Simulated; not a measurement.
# BaF2 (Fm-3m): cell relaxations under several functionals from a Python script

Aim: cell relaxations under several functionals, for BaF2 (Fm-3m), run from a script.

Program: an electronic-structure code, driven from Python. The levels of theory stand in the script. These are calculated values, not measurements.

**1. Starting point**

The structure is cubic, space group Fm-3m (No. 225). The conventional cell has a = 6.200 Å, b = 6.200 Å, c = 6.200 Å, α = 90.00°, β = 90.00°, γ = 90.00°. Ba (site symmetry m-3m) has 8 F at 2.68 Å as nearest neighbours. F (site symmetry -43m) has 4 Ba at 2.68 Å as nearest neighbours.

The script holds or builds the structure itself.

**2. The script**

File lattice_baf2.py:

```python
"""How the lattice of BaF2 depends on the functional."""

import warnings

import dft as az
from ase import Atoms
import numpy as np

def edges_and_angles(cell):
    cell = np.asarray(cell)
    a, b, c = np.linalg.norm(cell, axis=1)
    cosines = cell[1] @ cell[2] / (b * c), cell[0] @ cell[2] / (a * c), cell[0] @ cell[1] / (a * b)
    return (a, b, c, *np.degrees(np.arccos(cosines)))

warnings.simplefilter("ignore", az.DeckWarning)

atoms = Atoms(
    ["Ba", "F", "F"],
    scaled_positions=[
        (0.0, 0.0, 0.0),
        (0.25, 0.25, 0.25),
        (0.75, 0.75, 0.75),
    ],
    cell=[
        (0.0, 3.10005, 3.10005),
        (3.10005, 0.0, 3.10005),
        (3.10005, 3.10005, 0.0),
    ],
    pbc=True,
)
system = az.Crystal.from_ase(atoms)

calculation = (
    system.calculation()
    .basis(35 * az.Ry)
    .kpoints(mesh=(4, 4, 4))  # the mesh must be finer for metals
    .occupations("Fixed")
    .relax(cell=True)
)

levels = [("pbe", "none"), ("r2scan", "d4"), ("revpbe", "d3bj")]
print("level            a       b       c    alpha   beta  gamma  V/atom  steps")
for name, dispersion in levels:
    seen = []
    run = calculation.functional(name, dispersion=dispersion).session().plan()
    done = run.execute(on_event=lambda e: seen.append(e) if e["event"] == "relax_step" else None)
    cell = done.lattice.cell_ang
    label = name if dispersion == "none" else f"{name}+{dispersion}"
    print("{:13s} {:7.4f} {:7.4f} {:7.4f} {:6.2f} {:6.2f} {:6.2f}".format(label, *edges_and_angles(cell)), f"{abs(np.linalg.det(cell)) / len(done.lattice.sites):7.3f} {len(seen):5d}")
```

**3. The input behind the calls**

The package turns the script's settings into the engine's input (first run):

```yaml
crystal:
  lattice:
    - [0.0, 3.10005, 3.10005]
    - [3.10005, 0.0, 3.10005]
    - [3.10005, 3.10005, 0.0]
  atoms:
    - { symbol: Ba, position: [0.0, 0.0, 0.0] }
    - { symbol: F, position: [0.25, 0.25, 0.25] }
    - { symbol: F, position: [0.75, 0.75, 0.75] }
basis:
  ecutwfc: 476.19925930478996
kpoints:
  mp_grid:
    grid: [4, 4, 4]
hamiltonian:
  xc: pbe
  dispersion: none
scf:
  occupations:
    method: fixed
relax:
  cell: {}
```

**4. Running it**

Launch:

```sh
python lattice_baf2.py
```

Output:

```text
level            a       b       c    alpha   beta  gamma  V/atom  steps
pbe            4.4165  4.4165  4.4165  60.00  60.00  60.00  20.305     4
r2scan+d4      4.3721  4.3721  4.3721  60.00  60.00  60.00  19.698     4
revpbe+d3bj    4.4227  4.4227  4.4227  60.00  60.00  60.00  20.390     5
```

It took 15 s on 1 thread of Arm Neoverse V1, shared host; peak memory 0.53 GiB.

**5. Inputs of later runs**

The engine's inputs for the other runs:

Run 2, against run 1:

```diff
@@ -16,2 +16,2 @@
-  xc: pbe
-  dispersion: none
+  xc: r2scan
+  dispersion: d4
```

Run 3, against run 1:

```diff
@@ -16,2 +16,2 @@
-  xc: pbe
-  dispersion: none
+  xc: revpbe
+  dispersion: d3bj
```

**6. Run by run**

The 3 runs, in the order started:

| run | functional | dispersion | energy (eV/atom) | final volume (Å³/atom) | pressure (GPa) | gap on the mesh (eV) | SCF cycles in all | CPU time (s) |
| --- | --- | --- | --- | --- | --- | --- | --- | --- |
| 1 | pbe | none | -2524.1394 | 20.31 | 0.02 | 6.73 | 25 | 2.9 |
| 2 | r2scan | d4 | -2530.2830 | 19.70 | 0.00 | 7.44 | 24 | 7.6 |
| 3 | revpbe | d3bj | -2527.6439 | 20.39 | 0.01 | 7.00 | 28 | 3.5 |

Totals hang on method, basis and potentials, so only like runs compare.

**7. Path of the relaxation of run 1**

Step by step:

| step | energy from step 1 (eV/cell) | largest force component (eV/Å) | pressure (GPa) | volume (Å³) |
| --- | --- | --- | --- | --- |
| 1 | 0.0000 | 0.0000 | 1.28 | 59.58 |
| 2 | 0.0001 | 0.0000 | -1.18 | 62.34 |
| 3 | -0.0052 | 0.0000 | 0.01 | 60.92 |
| 4 | -0.0053 | 0.0000 | 0.02 | 60.92 |

Step 1 is the start. Step 4 repeats the geometry before it on a plane-wave basis chosen anew for that cell, so its energy need not be comparable with the rows above. Step 2 was tried and not accepted.

Lengths and angles in the start's conventional setting:

|  | before | after | change |
| --- | --- | --- | --- |
| a (Å) | 6.200 | 6.246 | +0.7 % |
| b (Å) | 6.200 | 6.246 | +0.7 % |
| c (Å) | 6.200 | 6.246 | +0.7 % |
| volume (Å³/atom) | 19.86 | 20.31 | +2.2 % |
| shortest distance (Å) | 2.685 | 2.705 | +0.7 % |
| space group (0.01 Å) | Fm-3m | Fm-3m | same |

The run keeps the 48 symmetry operations of the start, so it could not have lowered the symmetry.

**8. The relaxation of run 3, step by step**

Relaxation path:

```csv
step,E - E(step 1) (eV/cell),largest force component (eV/Å),pressure (GPa),volume (Å³)
1,0.0000,0.0000,1.44,59.58
2,-0.0010,0.0000,-1.20,62.69
3,-0.0069,0.0000,-0.06,61.24
4,-0.0069,0.0000,0.00,61.17
5,-0.0070,0.0000,0.01,61.17
```

Step 1 is the start. Step 5 repeats the geometry before it on a plane-wave basis chosen anew for that cell, so its energy need not be comparable with the rows above.

Lengths and angles in the start's conventional setting:

|  | before | after | change |
| --- | --- | --- | --- |
| a (Å) | 6.200 | 6.255 | +0.9 % |
| b (Å) | 6.200 | 6.255 | +0.9 % |
| c (Å) | 6.200 | 6.255 | +0.9 % |
| volume (Å³/atom) | 19.86 | 20.39 | +2.7 % |
| shortest distance (Å) | 2.685 | 2.708 | +0.9 % |
| space group (0.01 Å) | Fm-3m | Fm-3m | same |

Forces and stress were held to the start's 48 operations: a distortion of lower symmetry was not tested.

**9. Outcome**

```
                                 quantity                 value
                            runs compared                     3
BaF2 (run 1): relaxed volume, space group  20.31 Å³/atom, Fm-3m
BaF2 (run 2): relaxed volume, space group  19.70 Å³/atom, Fm-3m
BaF2 (run 3): relaxed volume, space group  20.39 Å³/atom, Fm-3m
```

What this shows: Run 2 has a cutoff under the recommended one, so what rests on it isn't a property of the system. From smallest to largest: r2SCAN+D4 (19.70 Å³ an atom, -0.8 % against the start), PBE (20.31 Å³ an atom, +2.2 % against the start) and revPBE+D3BJ (20.39 Å³ an atom, +2.7 % against the start). The spread is 3.5 % in volume. In run 1, over 1 move the cell grew by 2.2 % in volume, and the space group stayed Fm-3m. In run 3, the volume grew by 2.7 % over 3 moves, and the space group stayed Fm-3m. The cutoff lies under the one recommended for these potentials in some of the runs. Forces vanish by symmetry, so the ions can't move, and the end may be a saddle. Energy and stress may still move on a finer k-point mesh. Edges and angles that the script prints are those of the cell as typed, here a primitive one.
